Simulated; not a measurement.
The system is BaTiO3.

```xyz
5
Lattice="3.9998 0.0000 0.0000 0.0000 3.9998 0.0000 0.0000 0.0000 4.0180" Properties=species:S:1:pos:R:3 pbc="T T T"
Ba    0.0000    0.0000    0.0000
Ti    1.9999    1.9999    1.9688
O     0.0000    1.9999    2.0773
O     1.9999    0.0000    2.0773
O     1.9999    1.9999    0.0763
```

Base run:

| Item | Value |
| --- | --- |
| Program | unnamed code |
| Functional | PBEsol |
| Potentials or basis | all-electron LAPW, scalar-relativistic |
| Cutoff | 400 eV |
| Density cutoff | 1600 eV |
| Basis error allowed | 0.002 eV/atom |
| k mesh | 7 × 7 × 7 |
| Occupations | fermi-dirac, width 0.05 eV |
| Spin | no spin polarisation |
| Hubbard terms | Ti d U = 8 eV |

Its results: band gap on the k mesh 2.99 eV, indirect (least direct gap 3.20 eV); pressure -0.8 GPa; largest force 0.370 eV/Å.

Problem. After a change of settings the same cell gave: band gap on the k mesh 2.64 eV, indirect (least direct gap 2.83 eV); pressure -1.7 GPa; largest force 0.212 eV/Å. Which change was it?
A. hubbard terms from Ti d U = 8 eV to Ti d U = 6 eV
B. hubbard terms from Ti d U = 8 eV to Ti d U = 2 eV
C. functional from PBEsol to revPBE; hubbard terms from Ti d U = 8 eV to none
D. functional from PBEsol to BLYP; hubbard terms from Ti d U = 8 eV to none

Solution. A.

Caveats: U is the effective U less J, on atomic orbitals that reach past the spheres; spin-orbit coupling is left out, which moves the levels of the heavy elements; the mesh misses the band edges, which the band path finds closer together.

Not every run made on this cell is shown here.

Time and hardware: 12 timed runs behind this (inputs of 5 atoms) took 16 to 34 s of wall time each (median 22 s), on 4 threads of various Arm Neoverse and Intel Xeon processors. For example: PBEsol band structure, 17 s; revPBE band structure, 18 s; PBEsol single point, 18 s; BLYP band structure, 19 s; PBE band structure, 24 s. Each time covers all that its run computed. The hosts were shared, so the times are rough. The program was a development build.
